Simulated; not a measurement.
## YbFe2: all-electron results

```
Yb Fe
1.0
     0.00000    3.61550    3.61550
     3.61550    0.00000    3.61550
     3.61550    3.61550    0.00000
Yb Fe
2 4
Cartesian
  3.6155 3.6155 3.6155
  5.4232 5.4232 5.4232
  0.9039 0.9039 0.9039
  0.9039 2.7116 2.7116
  2.7116 2.7116 0.9039
  2.7116 0.9039 2.7116
```

Atom numbers follow the list: Yb1, Yb2, Fe3, Fe4, Fe5, Fe6.

The cell is COD entry 1523019, as deposited and not checked against the literature; nothing was relaxed.

Where the f shell is localised, expect the real compound to differ from this run without U.

The magnetic state is the one reached from the start moments; no search over orders was made, so it needn't be the ground state.

Spin–orbit coupling is left out, though it moves levels of the heavy atoms by tenths of an eV or more.

Methods: DFT, PBE, all-electron LAPW, scalar-relativistic; DFT, PBE, PAW with the program's default frozen-core files, scalar-relativistic.

For LAPW: a Γ-centred 7×7×7 k mesh, Fermi–Dirac smearing of 0.05 eV, basis error target 1 meV/atom, spin-polarised from start moments Fe3 3, Fe4 3, Fe5 3, Fe6 3 μB. PAW takes a cutoff of 420 eV at this cell. The runs share mesh, smearing and spin set-up. Values come from LAPW unless marked.

```
Moments in the spheres : Yb1 0.06, Fe3 1.89 μB
Volume per atom        : 15.75 Å³
```

(1) Predict this quantity. Pressure at this cell.

(2) Give the computed value. Löwdin charges (with 0.61 e of the cell spilling out of the atomic basis, so their sizes and signs hang on that basis).

(3) Give the computed value. Band gap.

(4) Density of states at the Fermi level (0.2 eV bin): what does the calculation give?

(5) Moment of the cell: what does the calculation give?

(6) Bader charges (from the PAW run): what does the calculation give?

## Answers

(1) -18.3 kbar.

(2) Yb1 -0.67, Fe3 0.49 e.

(3) none: bands cross the Fermi level, a metal.

(4) 13.88 states/eV per cell.

(5) 7.31 μB.

(6) Yb1 +1.11, Fe3 -0.56 e.

Of two timed runs behind this (inputs of 6 atoms), the shorter needed 40 s of wall time and the longer 2.9 min, on 2 threads (processor not recorded). The program was a development build.
